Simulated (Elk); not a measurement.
Deep levels in Be

```
Be
1.0
     2.26478    0.00000    0.00000
    -1.13239    1.96136    0.00000
     0.00000    0.00000    3.57410
Be
2
Direct
  0.33333 0.66667 0.75000
  0.66667 0.33333 0.25000
```

Atoms are numbered in the order listed.

The cell is the one relaxed in the Materials Project (mp-87), not relaxed further here; entries there can be hypothetical.

Level of theory: DFT, PBE, all-electron APW+lo, Dirac cores, scalar-relativistic bands (Elk 11.2.3 with local patches).

Numerical set-up: a Γ-centred 17×17×9 k mesh, Fermi–Dirac smearing of 0.0272 eV, R·Kmax = 8 on the mean sphere radius, lmax = 10, no spin polarisation; no run of a second program bears this one out, and levels, gaps and moments can depend on Elk's basis and start.

Levels are Kohn–Sham eigenvalues in eV below the Fermi level. Cores are solved by the Dirac equation on point nuclei, without Breit or QED terms; the bands are scalar-relativistic. These are initial-state values: measured binding energies are usually larger (except deep s levels of the heaviest atoms), while splittings and shifts carry over better.

Problem. List the core levels of Be1.

Solution. 1s 100.00.

Shifts from these values (positive: deeper below the Fermi level) under changes of the run:

| change | Be1 1s (eV) |
| --- | --- |
| volume scaled by 1.06 | +0.15 |
| functional AM05 | -1.28 |
| volume scaled by 0.97 | -0.08 |
| volume scaled by 0.94 | ? |
| volume scaled by 0.98 | -0.05 |
| volume scaled by 1.01 | +0.03 |
| volume scaled by 1.04 | ? |
| volume scaled by 0.96 | -0.10 |
| volume scaled by 0.99 | -0.03 |
| volume scaled by 1.02 | +0.05 |

Problem. Fill in "Be1 1s (eV)" for the row "volume scaled by 1.04".

Solution. +0.10.

Problem. What belongs in the row "volume scaled by 0.94", column "Be1 1s (eV)"?

Solution. -0.15.

Run times: 11 timed runs behind this (inputs of 2 atoms) took 26 to 45 s of wall time each (median 29 s), on one thread of various Arm Neoverse and Intel Xeon processors (where recorded). Launch command of the longest: `OMP_NUM_THREADS=1 elk`. Some hosts were shared, so the times are rough.
